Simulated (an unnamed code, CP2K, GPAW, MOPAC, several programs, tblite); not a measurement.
## ZnGaAsSe (R3m) from semi-empirical methods to plane-wave DFT

ZnGaAsSe (R3m) from a database structure, relaxed with r2SCAN in the unnamed code, was computed with several methods. The symmetry is R3m (No. 160, trigonal); conventional cell a = 4.003 Å, c = 19.700 Å, 22.78 Å³ an atom. Zn has 1 As at 2.43 Å and 3 Se at 2.48 Å; Ga has 3 As at 2.44 Å and 1 Se at 2.47 Å; As has 1 Zn at 2.43 Å and 3 Ga at 2.44 Å; Se has 1 Ga at 2.47 Å and 3 Zn at 2.48 Å. Calculated for a static, non-magnetic cell.

```cif
data_structure
_symmetry_space_group_name_H-M 'R3m:H'
_symmetry_Int_Tables_number 160
_cell_length_a 4.0031
_cell_length_b 4.0031
_cell_length_c 19.7001
_cell_angle_alpha 90.000
_cell_angle_beta 90.000
_cell_angle_gamma 120.000
_cell_volume 273.40
loop_
_atom_site_label
_atom_site_type_symbol
_atom_site_symmetry_multiplicity
_atom_site_Wyckoff_symbol
_atom_site_fract_x
_atom_site_fract_y
_atom_site_fract_z
_atom_site_occupancy
Zn1 Zn 3 a 0.66667 0.33333 0.33110 1
Ga1 Ga 3 a 0.33333 0.66667 0.16836 1
As1 As 3 a 0.66667 0.33333 0.20778 1
Se1 Se 3 a 0.33333 0.66667 0.04276 1
```

Gaps and times are for a single point on this cell; volume and bulk modulus come from each method's own relaxation or energy curve at fixed shape, which is too stiff where a cell has free coordinates or axes. Times are rough, from shared hosts (Arm Neoverse V1), and each method has its own mesh and cell size. A dagger marks a closed or tiny gap in a crystal that DFT finds insulating: a failure of the method or a wrong SCF state. A double dagger marks a value from a curve with shape and coordinates held. PM6 (MOPAC), PM7 (MOPAC), GFN1-xTB (tblite), GFN2-xTB (tblite) treat a cluster of cells at its zone centre, which samples few k points: where these miss a band edge, the gap comes out too large for that reason alone. Gaps from k meshes are read at a limited set of points (mesh, symmetry points, PBE's band edges), so each method's own least gap may be somewhat smaller. xTB and the PM methods were fitted mostly to molecules, and can miss a solid's gap by electronvolts. Minimal bases can be far off for gaps. GLLB-SC's gap includes the derivative discontinuity. d marks a direct gap, i an indirect one (no mark: not told apart), a dash a value that wasn't computed or didn't pass its checks.

| method | kind | gap (eV) | own volume (Å³/atom) | bulk modulus (GPa) | atoms computed | processor time |
| --- | --- | --- | --- | --- | --- | --- |
| light PBE (260 eV and a coarse mesh) | light plane-wave | 0.73 d | – | – | 4 | 3.7 s |
| GFN1-xTB (tblite) | tight binding | 0.00† | 24.76‡ | 52‡ | 108 | – |
| GFN2-xTB (tblite) | tight binding | 2.62 | – | – | 108 | – |
| PM6 (MOPAC) | semi-empirical | 2.33 | – | – | 108 | – |
| PBE/single zeta (GPAW) | small basis | 0.79 d | – | – | 4 | – |
| PBE | semilocal | 0.77 d | 23.68 | 58‡ | 4 | 25 s |
| PBE/SZV (CP2K) | small basis | 1.15 d | 24.78‡ | 70‡ | 4 | – |
| PM7 (MOPAC) | semi-empirical | 2.62 | – | – | 108 | – |
| r2SCAN | semilocal | 1.28 d | 22.78 | 68‡ | 4 | 57 s |
| PBE/DZVP (CP2K) | small basis | 0.75 d | 24.01‡ | 65‡ | 4 | – |
| GLLB-SC (GPAW) | model potential | 1.43 | – | – | 4 | – |

Against r2SCAN (1.28 eV) and with closed or daggered gaps left aside, the nearest gap at the points sampled is that of PBE/SZV (CP2K) (-0.13 eV) and the farthest that of PM7 (MOPAC) (+1.34 eV). r2SCAN is only a yardstick of convenience: semilocal gaps usually lie below measured ones, which GLLB-SC and hybrids aim to mend.

Volumes against r2SCAN's: PBE +3.9 %.

Spin-orbit coupling is left out.
